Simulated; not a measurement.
The cell is ZnCu₂SiTe₄ (I-42m) from a database of computed structures; cell and atoms were relaxed with r2SCAN. The symmetry is I-42m (No. 121, tetragonal); conventional cell a = 5.980 Å, c = 11.900 Å, 26.59 Å³ an atom. Around Zn lie 4 Te at 2.67 Å; around Si lie 4 Te at 2.56 Å; around Cu lie 4 Te at 2.56 Å; around Te lie 2 Cu at 2.56 Å and 1 Si at 2.56 Å and 1 Zn at 2.67 Å.

```cif
data_structure
_symmetry_space_group_name_H-M 'I-42m'
_symmetry_Int_Tables_number 121
_cell_length_a 5.9796
_cell_length_b 5.9796
_cell_length_c 11.9003
_cell_angle_alpha 90.000
_cell_angle_beta 90.000
_cell_angle_gamma 90.000
_cell_volume 425.50
loop_
_atom_site_label
_atom_site_type_symbol
_atom_site_symmetry_multiplicity
_atom_site_Wyckoff_symbol
_atom_site_fract_x
_atom_site_fract_y
_atom_site_fract_z
_atom_site_occupancy
Zn1 Zn 2 a 0.00000 0.00000 0.00000 1
Si1 Si 2 b 0.50000 0.50000 0.00000 1
Cu1 Cu 4 d 0.00000 0.50000 0.25000 1
Te1 Te 8 i 0.74180 0.25820 0.12950 1
```

4 runs of the program on this cell differ in the functional (and in the settings that go with it). Levels are in eV from each run's valence top; v1 is the last filled band, c1 the first empty one.

Run A, mean stress +1.6 GPa (compression positive):

| point | v2 | v1 | c1 | c2 |
| --- | --- | --- | --- | --- |
| Γ | 0.00 | 0.00 | 0.26 | 1.21 |
| X | -0.53 | -0.40 | 0.25 | 1.43 |
| P | -0.60 | -0.41 | 0.80 | 1.14 |

Run B, mean stress 0.0 GPa (compression positive):

| point | v2 | v1 | c1 | c2 |
| --- | --- | --- | --- | --- |
| Γ | 0.00 | 0.00 | 0.58 | 1.41 |
| X | -0.55 | -0.40 | 0.50 | 1.69 |
| P | -0.61 | -0.42 | 1.00 | 1.43 |

Run C, mean stress +0.3 GPa (compression positive):

| point | v2 | v1 | c1 | c2 |
| --- | --- | --- | --- | --- |
| Γ | 0.00 | 0.00 | 1.73 | 2.60 |
| X | -0.62 | -0.49 | 1.65 | 2.99 |
| P | -0.73 | -0.51 | 2.19 | 2.69 |

Run D, mean stress +0.5 GPa (compression positive):

| point | v2 | v1 | c1 | c2 |
| --- | --- | --- | --- | --- |
| Γ | 0.00 | 0.00 | 1.11 | 1.96 |
| X | -0.60 | -0.46 | 1.02 | 2.33 |
| P | -0.70 | -0.48 | 1.55 | 2.05 |

Question: Match the runs to PBE, r2SCAN, HSE06, PBE0.

Answer: A is PBE, B is r2SCAN, C is PBE0, D is HSE06. In order of the gap: PBE 0.25, r2SCAN 0.50, HSE06 1.02, PBE0 1.65 eV. The stress vanishes for r2SCAN, which relaxed the cell.

No spin polarisation and no zero-point or thermal motion.

Spin-orbit coupling is left out, which matters wherever the heavy atoms make up the band edges.

The program warns that its thresholds are loose for a hybrid's stress.

Wall times with 8 atoms in the input: PBE band structure, 13 s; r2SCAN single point, 13 s; PBE relaxation, 25 s; r2SCAN relaxation, 49 s; HSE06 single point, 3 min; PBE0 single point, 3.2 min. They ran on 4 threads of Intel Xeon 6975P-C (Granite Rapids). Launch command: `dft run input.yaml --threads 4 --pin off --max-ram 5529MiB --backend cpu --events-out ev --progress --plain --runs-dir out`. This isn't a like-for-like benchmark. The hosts were shared, so the times are rough. The program was a development build.
